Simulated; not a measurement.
Runs of the program on VSe2. Symmetry: P-3m1, No. 164, trigonal system. The conventional cell has a = 3.355 Å, b = 3.355 Å, c = 6.134 Å, α = 90.00°, β = 90.00°, γ = 120.00°. Se (site symmetry 3m) has 3 V at 2.47 Å as nearest neighbours. V (site symmetry -3m) has 6 Se at 2.47 Å as nearest neighbours.

```csv
level,U,hubbard projectors,double counting,gap on the mesh (eV),pressure (GPa),moment (μB),relaxed volume (Å³/atom)
PBEsol+U,V d U = 4 eV,ortho-atomic (the default),fll (the default),none,0.0,1.45,21.02
PBEsol,-,-,-,none,0.0,0.20,19.06
PBEsol+U,V d U = 5 eV,ortho-atomic (the default),fll (the default),none,0.0,1.56,21.51
PBEsol+U,V d U = 3 eV,ortho-atomic (the default),fll (the default),none,0.0,(c),(b)
PBEsol+U,V d U = 2 eV,ortho-atomic (the default),fll (the default),none,0.0,1.19,(a)
```

Alike in all rows: task relaxation of cell and atoms; potentials or basis built-in PAW; spin collinear, ferromagnetic start; cell relaxed; k mesh 9 × 9 × 5; cutoff (eV) 420; smearing fermi-dirac 0.05 eV.

Estimate the missing entries.

(a) 19.95; (b) 20.51; (c) 1.29.

Caveats: the plane-wave basis is chosen anew once the cell has moved, so the energies of steps on either side of that aren't comparable; this functional lacks dispersion, which binds the layers, so the pressure and a relaxed spacing across them are unreliable; the PAW data sets come from PBE, with cores solved anew for the run's functional, which leaves a small shift of forces and pressure; the magnetic or orbital state may not be the lowest (some runs); the starting moments weren't kept (some runs).

A k mesh can miss the band edges, and the runs leave out spin-orbit coupling on Se.

A gap of «none» marks a metal or a gap under the smearing width.

Wall times with 3 atoms in the input: PBEsol cell relaxation, 41 s; PBEsol+U cell relaxation (4 runs), 1.7 to 7.7 min each. They ran on 2 threads of Arm Neoverse V2. Launch command: `dft run input.yaml --threads 2 --pin off --max-ram 5632MiB --backend cpu --events-out ev --progress --plain --runs-dir out`. This isn't a like-for-like benchmark. The hosts were shared with other jobs. The program was a development build.
